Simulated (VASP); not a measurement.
# GaSe (P6_3/mmc) in VASP: reference runs

Reference runs on GaSe: the cell as given and a disturbed copy.

All numbers are computed with VASP 6.6.1; they aren't measurements. Logs are shortened: lines on timing, memory, paths and dates and some standing lists are left out, and cuts for length are marked.

### Step 1. The structure

Symmetry: P6_3/mmc, No. 194, hexagonal system. Conventional cell: a = 3.742 Å, b = 3.742 Å, c = 15.919 Å, α = 90.00°, β = 90.00°, γ = 120.00°. Se (site symmetry 3m) is surrounded by 3 Ga at 2.48 Å. Ga (site symmetry 3m) has 1 Ga at 2.32 Å and 3 Se at 2.48 Å as nearest neighbours.

### Step 2. Single point, PBE

File INCAR:

```
PREC = Accurate
ENCUT = 520
EDIFF = 1E-7
ISMEAR = -1
SIGMA = 0.05
LREAL = False
LASPH = True
NELM = 80
ALGO = Normal
ISIF = 2
LWAVE = False
LCHARG = False
GGA = PE
NBANDS = 48
```

File KPOINTS:

```
regular mesh
0
Gamma
  8 8 2
```

File POSCAR:

```
GaSe
1.0
    3.7420000000      0.0000000000      0.0000000000
   -1.8710000000      3.2406670610      0.0000000000
    0.0000000000      0.0000000000     15.9190000000
Se Ga
4 4
Direct
    0.6666666667      0.3333333333      0.4000000000
    0.3333333333      0.6666666667      0.9000000000
    0.6666666667      0.3333333333      0.1000000000
    0.3333333333      0.6666666667      0.6000000000
    0.6666666667      0.3333333333      0.8230000000
    0.3333333333      0.6666666667      0.3230000000
    0.6666666667      0.3333333333      0.6770000000
    0.3333333333      0.6666666667      0.1770000000
```

Potentials or basis: VASP PAW PBE potentials, release 64 (Se, Ga_d).

Run with:

```
$ cat potpaw_PBE.64/Se/POTCAR potpaw_PBE.64/Ga_d/POTCAR > POTCAR
$ mpirun -np 1 vasp_std > vasp.out
```

OUTCAR:

```text
PREC = Accurate
   ENCUT = 520
   EDIFF = 1E-7
   ISMEAR = -1
   LREAL = False
   LASPH = True
   NELM = 80
   ISIF = 2
   GGA = PE

 ion  position               nearest neighbor table
   1  0.667  0.333  0.400-   6 2.48   6 2.48   6 2.48
   2  0.333  0.667  0.900-   5 2.48   5 2.48   5 2.48
   3  0.667  0.333  0.100-   8 2.48   8 2.48   8 2.48
   4  0.333  0.667  0.600-   7 2.48   7 2.48   7 2.48
   5  0.667  0.333  0.823-   7 2.32   2 2.48   2 2.48   2 2.48
   6  0.333  0.667  0.323-   8 2.32   1 2.48   1 2.48   1 2.48
   7  0.667  0.333  0.677-   5 2.32   4 2.48   4 2.48   4 2.48
   8  0.333  0.667  0.177-   6 2.32   3 2.48   3 2.48   3 2.48

  LATTYP: Found a hexagonal cell.
 ALAT       =     3.7420000000
 C/A-ratio  =     4.2541421700

  Lattice vectors:

 A1 = (   3.7420000000,   0.0000000000,   0.0000000000)
 A2 = (  -1.8710000000,   3.2406670610,   0.0000000000)
 A3 = (   0.0000000000,   0.0000000000,  15.9190000000)

Analysis of symmetry for initial positions (statically):
=====================================================================
 Subroutine PRICEL returns:
 Original cell was already a primitive cell.

 Routine SETGRP: Setting up the symmetry group for a
 hexagonal supercell.

 Subroutine GETGRP returns: Found 24 space group operations
 (whereof 12 operations were pure point group operations)
 out of a pool of 24 trial point group operations.

The static configuration has the point symmetry D_3d.
 The point group associated with its full space group is D_6h.

Analysis of symmetry for dynamics (positions and initial velocities):
=====================================================================
 Subroutine PRICEL returns:
 Original cell was already a primitive cell.

 Routine SETGRP: Setting up the symmetry group for a
 hexagonal supercell.

 Subroutine GETGRP returns: Found 24 space group operations
 (whereof 12 operations were pure point group operations)
 out of a pool of 24 trial point group operations.

The dynamic configuration has the point symmetry D_3d.
 The point group associated with its full space group is D_6h.

 Subroutine INISYM returns: Found 24 space group operations
 (whereof 12 operations are pure point group operations),
 and found     1 'primitive' translations

----------------------------------------------------------------------------------------

                                     Primitive cell

  volume of cell :     193.0430

  direct lattice vectors                    reciprocal lattice vectors
     3.742000000  0.000000000  0.000000000     0.267236772  0.154289222  0.000000000
    -1.871000000  3.240667061  0.000000000     0.000000000  0.308578444  0.000000000
     0.000000000  0.000000000 15.919000000     0.000000000  0.000000000  0.062818016

  length of vectors
     3.742000000  3.742000000 15.919000000     0.308578444  0.308578444  0.062818016

  position of ions in fractional coordinates (direct lattice)
     0.666666667  0.333333333  0.400000000
     0.333333333  0.666666667  0.900000000
     0.666666667  0.333333333  0.100000000
     0.333333333  0.666666667  0.600000000
     0.666666667  0.333333333  0.823000000
     0.333333333  0.666666667  0.323000000
     0.666666667  0.333333333  0.677000000
     0.333333333  0.666666667  0.177000000

  ion indices of the primitive-cell ions
   primitive index   ion index
                 1           1
                 2           2
                 3           3
                 4           4
                 5           5
                 6           6
                 7           7
                 8           8

----------------------------------------------------------------------------------------

 KPOINTS: regular mesh

Automatic generation of k-mesh.
 Grid dimensions read from file:
 generate k-points for:    8    8    2

 Generating k-lattice:

  Cartesian coordinates                     Fractional coordinates (reciprocal lattice)
     0.033404596  0.019286153  0.000000000     0.125000000  0.000000000  0.000000000
     0.000000000  0.038572306  0.000000000     0.000000000  0.125000000  0.000000000
     0.000000000  0.000000000  0.031409008     0.000000000  0.000000000  0.500000000

  Length of vectors
     0.038572306  0.038572306  0.031409008

  Shift w.r.t. Gamma in fractional coordinates (k-lattice)
     0.000000000  0.000000000  0.000000000

 Subroutine IBZKPT returns following result:
 ===========================================

 Found     20 irreducible k-points:

 Following reciprocal coordinates:
            Coordinates               Weight
  0.000000  0.000000  0.000000      1.000000
  0.125000  0.000000  0.000000      6.000000
  0.250000  0.000000  0.000000      6.000000
  0.375000  0.000000  0.000000      6.000000
  0.500000  0.000000  0.000000      3.000000
  0.125000  0.125000  0.000000      6.000000
[... 12 lines left out ...]
  0.250000  0.250000  0.500000      6.000000
  0.375000  0.250000  0.500000      6.000000
   k-points           NKPTS =     20   k-points in BZ     NKDIM =     20   number of bands    NBANDS=     48
   number of dos      NEDOS =    301   number of ions     NIONS =      8
   total plane-waves  NPLWV =  94080
   dimension x,y,z NGX =    28 NGY =   28 NGZ =  120
   dimension x,y,z NGXF=    56 NGYF=   56 NGZF=  240
   ions per type =               4   4
   NGX,Y,Z   is equivalent  to a cutoff of  12.44, 12.44, 12.53 a.u.
   NGXF,Y,Z  is equivalent  to a cutoff of  24.88, 24.88, 25.06 a.u.
 SYSTEM =  unknown system
   PREC   = accura    normal or accurate (medium, high low for compatibility)
   ISTART =      0    job   : 0-new  1-cont  2-samecut
   ICHARG =      2    charge: 1-file 2-atom 10-const
   ISPIN  =      1    spin polarized calculation?
   LNONCOLLINEAR =      F non collinear calculations
   LSORBIT =      F    spin-orbit coupling
   LASPH  =      T    aspherical Exc in radial PAW
   ENCUT  =  520.0 eV  38.22 Ry    6.18 a.u.   6.96  6.96 29.60*2*pi/ulx,y,z
   NELM   =     80;   NELMIN=  2; NELMDL= -5     # of ELM steps
   EDIFF  = 0.1E-06   stopping-criterion for ELM
   LREAL  =      F    real-space projection
   EDIFFG = 0.1E-05   stopping-criterion for IOM
   NSW    =      0    number of steps for IOM
   IBRION =     -1    ionic relax: 0-MD 1-quasi-New 2-CG
   NFREE  =      0    steps in history (QN), initial steepest desc. (CG)
   ISIF   =      2    stress and relaxation
   ISYM   =      2    0-nonsym 1-usesym 2-fastsym
   POTIM  = 0.5000    time-step for ionic-motion
   TEBEG  =    0.0;   TEEND  =   0.0 temperature during run
   PSTRESS=    0.0 pullay stress
   NELECT =      76.0000    total number of electrons
   NUPDOWN=      -1.0000    fix difference up-down
   EMIN   =  10.00;   EMAX   =-10.00  energy-range for DOS
   EFERMI =   0.00;   METHOD = LEGACY
   ISMEAR =    -1;   SIGMA  =   0.05  broadening in eV -4-tet -1-fermi 0-gaus
   EFERMI_NEDOS =   21; number of points for ismear=-14 and -15
   IALGO  =     38    algorithm
   IMIX   =      4    mixing-type and parameters
     AMIX     =   0.40;   BMIX     =  1.00
     AMIX_MAG =   1.60;   BMIX_MAG =  1.00
  volume/ion in A,a.u.               =      24.13       162.84
  Fermi-wavevector in a.u.,A,eV,Ry     =   1.199853  2.267393 19.587589  1.439647
  Thomas-Fermi vector in A             =   2.335705
   LORBIT       =      0    0 simple, 1 ext, 2 COOP (PROOUT), +10 PAW based schemes
   GGA     = PE    functional components
   LHFCALC =     F    Hartree Fock is set to
   AEXX    =    0.0000 exact exchange contribution
   IVDW    =     0    specifies the selected vdW correction
   LEPSILON=     F    determine dielectric tensor
   LRPA    =     F    only Hartree local field effects (RPA)
 non-spin polarized calculation
  energy-cutoff  :      520.00
  volume of cell :      193.04
 maximum number of plane-waves:      5226
 NGX is ok and might be reduce to    28
   NGX = 13   NGY = 13   NGZ = 59

 number of electron      76.0000014 magnetization

 Free energy of the ion-electron system (eV)
  ---------------------------------------------------
  ext. energy  EPLUGINS =         0.00000000
  ---------------------------------------------------
  free energy    TOTEN  =       -30.05251104 eV

  energy without entropy =      -30.05251078  energy(sigma->0) =      -30.05251091

 E-fermi :   3.9876     XC(G=0):  -9.3302

 val. band max:        3.4103551139   @ k =   0.0000   0.0000   0.0000
 cond. band min:       4.6113073844   @ k =   0.0000   0.0000   0.0000
 fundamental gap:      1.2009522704
 Fermi energy:         3.9875784516

 k-point     1 :       0.0000    0.0000    0.0000
  band No.  band energies     occupation
      1     -11.7897      2.00000
      2     -11.7896      2.00000
      3     -11.6063      2.00000
      4     -11.6063      2.00000
      5     -11.6062      2.00000
      6     -11.6062      2.00000
[... 40 lines left out ...]
     47       9.0239      0.00000
     48       9.0253      0.00000

 k-point     2 :       0.1250    0.0000    0.0000
  band No.  band energies     occupation
      1     -11.7875      2.00000
      2     -11.7873      2.00000
      3     -11.6459      2.00000
      4     -11.6411      2.00000
      5     -11.6066      2.00000
      6     -11.6065      2.00000
[... 40 lines left out ...]
     47       8.4793      0.00000
     48       8.8434      0.00000

 k-point     3 :       0.2500    0.0000    0.0000
  band No.  band energies     occupation
      1     -11.7831      2.00000
      2     -11.7829      2.00000
      3     -11.7147      2.00000
      4     -11.7067      2.00000
      5     -11.6082      2.00000
      6     -11.6081      2.00000
[... 40 lines left out ...]
     47       8.1207      0.00000
     48       8.6309      0.00000

 k-point     4 :       0.3750    0.0000    0.0000
  band No.  band energies     occupation
      1     -11.7855      2.00000
      2     -11.7847      2.00000
      3     -11.7568      2.00000
      4     -11.7517      2.00000
      5     -11.6492      2.00000
      6     -11.6431      2.00000
[... 754 lines left out ...]
     47       8.2078      0.00000
     48       8.2078      0.00000

 k-point    19 :       0.2500    0.2500    0.5000
  band No.  band energies     occupation
      1     -11.7830      2.00000
      2     -11.7830      2.00000
      3     -11.7621      2.00000
      4     -11.7621      2.00000
      5     -11.6573      2.00000
      6     -11.6573      2.00000
[... 40 lines left out ...]
     47       8.9836      0.00000
     48       8.9836      0.00000

 k-point    20 :       0.3750    0.2500    0.5000
  band No.  band energies     occupation
      1     -11.7865      2.00000
      2     -11.7865      2.00000
      3     -11.7656      2.00000
      4     -11.7656      2.00000
      5     -11.6668      2.00000
      6     -11.6668      2.00000
[... 40 lines left out ...]
     47       9.1122      0.00000
     48       9.1122      0.00000

------------------------ aborting loop because EDIFF is reached ----------------------------------------

  FORCE on cell =-STRESS in cart. coord.  units (eV):
  Direction    XX          YY          ZZ          XY          YZ          ZX
  --------------------------------------------------------------------------------------
  -------------------------------------------------------------------------------------
  Total        2.6165005      2.6165005      6.0325557      0.0000000      0.0000000      0.0000000
  in kB       21.7158792     21.7158792     50.0677349      0.0000000      0.0000000      0.0000000
  external PRESSURE =      31.1664978 kB  Pullay stress =       0.0000000 kB

 VOLUME and BASIS-vectors are now :
 -----------------------------------------------------------------------------
  energy-cutoff  :      520.00
  volume of cell :      193.04
      direct lattice vectors                 reciprocal lattice vectors
     3.742000000  0.000000000  0.000000000     0.267236772  0.154289222  0.000000000
    -1.871000000  3.240667061  0.000000000     0.000000000  0.308578444  0.000000000
     0.000000000  0.000000000 15.919000000     0.000000000  0.000000000  0.062818016

 POSITION                                       TOTAL-FORCE (eV/Angst)
 -----------------------------------------------------------------------------------
      1.87100      1.08022      6.36760         0.000000      0.000000     -0.230454
     -0.00000      2.16044     14.32710         0.000000      0.000000     -0.230454
      1.87100      1.08022      1.59190        -0.000000      0.000000      0.230454
     -0.00000      2.16044      9.55140         0.000000      0.000000      0.230454
      1.87100      1.08022     13.10134        -0.000000     -0.000000      1.227493
     -0.00000      2.16044      5.14184        -0.000000      0.000000      1.227493
      1.87100      1.08022     10.77716         0.000000     -0.000000     -1.227493
     -0.00000      2.16044      2.81766        -0.000000      0.000000     -1.227493
 -----------------------------------------------------------------------------------
    total drift:                               -0.000000      0.000000      0.000000

  FREE ENERGIE OF THE ION-ELECTRON SYSTEM (eV)
  ---------------------------------------------------
  free  energy   TOTEN  =       -30.0525110351 eV

  energy  without entropy=      -30.0525107777  energy(sigma->0) =      -30.05251091
```

It took 6.1 min on 1 thread of Intel Xeon Platinum 8375C at 2.90GHz (Ice Lake), shared host; peak memory 0.38 GiB.

Results:

* Free energy: -30.0525 eV
* Pressure: 3.1 GPa
* Largest force: 1.227 eV/Å
* Band gap on the k mesh: 1.20 eV, direct

Forces in eV/Å, atoms in the order of the input:
```
Se   0.000  0.000 -0.230
Se   0.000  0.000 -0.230
Se   0.000  0.000  0.230
Se   0.000  0.000  0.230
Ga   0.000  0.000  1.227
Ga   0.000  0.000  1.227
Ga   0.000  0.000 -1.227
Ga   0.000  0.000 -1.227
```

Caveat: this functional lacks dispersion, which binds the layers, so the pressure and a relaxed spacing across them are unreliable; forces of over 1 eV/Å show positions far from the minimum, so gaps and moduli don't describe the material at rest.

### Step 3. Single point, PBE (atoms moved at random, drawn with an rms of 0.05 Å)

File INCAR:

```
SYSTEM = GaSe
ALGO = Normal ; EDIFF = 1E-7
ENCUT = 520 ; GGA = PE
ISIF = 2 ; ISMEAR = -1
LASPH = .True. ; LCHARG = .True.
LELF = .True. ; LREAL = .False.
LVHAR = .True. ; LWAVE = .False.
NBANDS = 48 ; NELM = 100
PREC = Accurate ; SIGMA = 0.05
```

File KPOINTS:

```
k-points
0
Gamma
  8 8 2
  0 0 0
```

File POSCAR:

```
GaSe
1.0
    3.7420000000      0.0000000000      0.0000000000
   -1.8710000000      3.2406670610      0.0000000000
    0.0000000000      0.0000000000     15.9190000000
Se Ga
4 4
Direct
    0.6574950000      0.3284600000      0.3996130000
    0.3344820000      0.6709250000      0.8998040000
    0.6742510000      0.3422800000      0.1036790000
    0.3397840000      0.6618400000      0.6039060000
    0.6845150000      0.3396720000      0.8184340000
    0.3342120000      0.6745360000      0.3232030000
    0.6703520000      0.3540310000      0.6717550000
    0.3375250000      0.6673500000      0.1774810000
```

Potentials or basis: VASP PAW PBE potentials, release 64 (Se, Ga_d).

Run with:

```
$ cat potpaw_PBE.64/Se/POTCAR potpaw_PBE.64/Ga_d/POTCAR > POTCAR
$ mpirun -np 1 vasp_std > vasp.out
```

It took 19 min on 1 thread of Intel Xeon Platinum 8375C at 2.90GHz (Ice Lake), shared host; peak memory 0.62 GiB.

The run converged. Its results:

```yaml
Free_energy: -29.9213 eV
Pressure: 4.1 GPa
Largest_force: 1.671 eV/Å
Band_gap_on_the_k_mesh: 1.09 eV, direct
```

Forces on the atoms (eV/Å):
```
Se   0.084  0.237 -0.101
Se   0.246  0.062 -0.720
Se   0.005 -0.157 -0.190
Se  -0.520  0.601 -1.037
Ga  -0.229 -0.077  1.653
Ga  -0.065 -0.216  1.176
Ga   0.500 -0.586  0.118
Ga  -0.022  0.135 -0.899
```

Stress tensor (GPa, compression positive):
```
 3.62 -0.26  0.85
-0.26  2.83 -0.07
 0.85 -0.07  5.94
```

Levels at points of the mesh, in eV from the valence-band top:
| k point | band 36 | band 37 | band 38 | band 39 | band 40 | band 41 |
| --- | --- | --- | --- | --- | --- | --- |
| (0.00, 0.00, 0.00) | -0.81 | -0.62 | 0.00 | 1.09 | 1.89 | 2.40 |
| (0.50, 0.00, 0.00) | -2.18 | -1.96 | -1.89 | 1.14 | 1.37 | 1.74 |
| (0.00, 0.50, 0.00) | -2.17 | -1.97 | -1.86 | 1.10 | 1.35 | 1.72 |
| (0.50, 0.50, 0.00) | -2.19 | -1.98 | -1.94 | 1.24 | 1.33 | 1.82 |
| (0.00, 0.00, 0.50) | -0.84 | -0.79 | -0.62 | 1.54 | 1.74 | 2.39 |
| (0.50, 0.00, 0.50) | -2.22 | -2.19 | -1.91 | 1.33 | 1.50 | 1.66 |
| (0.00, 0.50, 0.50) | -2.24 | -2.12 | -1.93 | 1.27 | 1.52 | 1.68 |
| (0.50, 0.50, 0.50) | -2.23 | -2.18 | -1.98 | 1.43 | 1.53 | 1.68 |
